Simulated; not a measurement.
Calculated Fe-57 Mössbauer parameters for Be12Fe

Cell: a computed structure from the Materials Project (it need not be an observed phase).

```yaml
crystal:
  lattice:
    - [-3.58493, 3.58493, 2.06207]
    - [3.58493, -3.58493, 2.06207]
    - [3.58493, 3.58493, -2.06207]
  atoms:
    - { symbol: Be, position: [0.00000, 0.00000, 0.50000] }
    - { symbol: Be, position: [0.50000, 0.50000, 0.50000] }
    - { symbol: Be, position: [0.00000, 0.50000, 0.00000] }
    - { symbol: Be, position: [0.50000, 0.00000, 0.00000] }
    - { symbol: Be, position: [0.34667, 0.00000, 0.34667] }
    - { symbol: Be, position: [0.65333, 0.00000, 0.65333] }
    - { symbol: Be, position: [0.00000, 0.65333, 0.65333] }
    - { symbol: Be, position: [0.00000, 0.34667, 0.34667] }
    - { symbol: Be, position: [0.28647, 0.50000, 0.78647] }
    - { symbol: Be, position: [0.71353, 0.50000, 0.21353] }
    - { symbol: Be, position: [0.50000, 0.71353, 0.21353] }
    - { symbol: Be, position: [0.50000, 0.28647, 0.78647] }
    - { symbol: Fe, position: [0.00000, 0.00000, 0.00000] }
```

Atoms are numbered from 1 in the order listed; like atoms form one site, named after its first atom.

Method: Kohn–Sham DFT, PBE, plane waves and PAW, scalar-relativistic, collinear spin, 420 eV cutoff, Γ-centred 9×9×9 k-points, Fermi–Dirac smearing 0.05 eV. Start moments as typed (μB): 3 on each Fe, none on the rest.

Isomer shifts (against α-Fe) follow from the electron density at the nucleus, δ = α(ρ − ρ₀), with α = -0.366 mm s⁻¹ a₀³ and ρ₀ = 14904.00 a₀⁻³ from a line fitted to 10 measured compounds at this level of theory (rms miss 0.11 mm/s). ΔE_Q = ½eQV_zz(1 + η²/3)^½ with Q = 0.160 b for the 14.4 keV state.

(1) Where do the absorption lines lie?

Answers

(1) Fe (1 atom a cell): δ = 0.66, |ΔE_Q| = 0.31 mm/s, a doublet at 0.51 and 0.81 mm/s.

The largest force is 0.3 eV/Å, so the atoms aren't at the calculated equilibrium and relaxing them would move these values. With no gap above 0.1 eV, as in a metal, the gradients converge slowly in k; expect changes of a tenth or more on a denser mesh. With these PAW files V_zz is typically within 2 to 3 % of all-electron values, but misses above 10 % occur on Fe. The start moments die out, and the run ends without spin.

The run took 90 s of wall time (89 s of CPU time) and 0.73 GiB at its peak, on 1 thread of Arm Neoverse V1 (aarch64; 8 cores open to the job, memory cap 2.5 GiB, no GPU), a shared host with a load of 0.5 a core.
